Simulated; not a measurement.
**Calculated ²³Na NMR of the central transition for NaLaMgWO6**

Cell: a computed structure from the Materials Project (it need not be an observed phase), taken as it stands.

Space group C2/m (No. 12); a = 7.8840, b = 7.9691, c = 7.9584 Å, β = 90.07°.

| site | Wyckoff | site symmetry | x | y | z |
| --- | --- | --- | --- | --- | --- |
| Na | 4h | 2 | 0.5000 | 0.7469 | 0.5000 |
| La | 4g | 2 | 0.5000 | 0.2538 | 0.0000 |
| Mg | 4i | m | 0.2519 | 0.0000 | 0.2562 |
| W | 4i | m | 0.7516 | 0.0000 | 0.2619 |
| O9 | 4i | m | 0.6977 | 0.0000 | 0.4897 |
| O10 | 4i | m | 0.4907 | 0.0000 | 0.8120 |
| O11 | 8j | 1 | 0.7486 | 0.2422 | 0.2289 |
| O12 | 4i | m | 0.9912 | 0.0000 | 0.2935 |
| O13 | 4i | m | 0.1932 | 0.0000 | 0.9942 |

One atom of each set is listed; the run and its k-mesh use a cell of 20 atoms with edges of 5.60, 5.60, 7.96 Å.

Method: Kohn–Sham DFT, r2SCAN, plane waves and PAW, scalar-relativistic, 500 eV cutoff, Γ-centred 4×4×3 k-points, Fermi–Dirac smearing 0.02 eV.

²³Na has I = 3/2 and Q = 104.0 mb (Pyykkö 2018); at 11.7 T its Larmor frequency is ν₀ = 131.8 MHz. Only the quadrupole interaction is simulated: positions count from each site's isotropic chemical shift, and J coupling is left out, as are shift anisotropy and dipolar coupling, which fast spinning averages.

(1) Give C_Q, η, the quadrupolar product P_Q = |C_Q|(1 + η²/3)^½, the second-order isotropic shift and the breadth of the pattern (fast magic-angle spinning) for each Na site.

Answers

(1) 

```tsv
site	first shell	C_Q (MHz)	η	P_Q (MHz)	δ_QIS (ppm)	breadth (kHz)
Na	12 O at 2.55–3.20 Å	-2.23	0.09	2.23	-7.16	2.08
```

δ_QIS = −(ν_Q²/30ν₀²)[I(I+1) − 3/4](1 + η²/3) × 10⁶ ppm with ν_Q = 3|C_Q|/[2I(2I−1)]; it falls as 1/B₀² in ppm, and the breadth as 1/B₀ in kHz.

At this cell the r2SCAN pressure is -8 GPa, so with r2SCAN the cell would shrink if it were relaxed. The entry's cell may itself be off. The largest force is 1.3 eV/Å, so the atoms aren't at the calculated equilibrium and relaxing them would move these values.

Hardware: 1 thread of Arm Neoverse V1 (aarch64; 8 cores open to the job, memory cap 2.5 GiB, no GPU), a shared host with a load of 0.5 a core. Wall time 1.9 min, CPU time 1.9 min, peak memory 1.2 GiB.
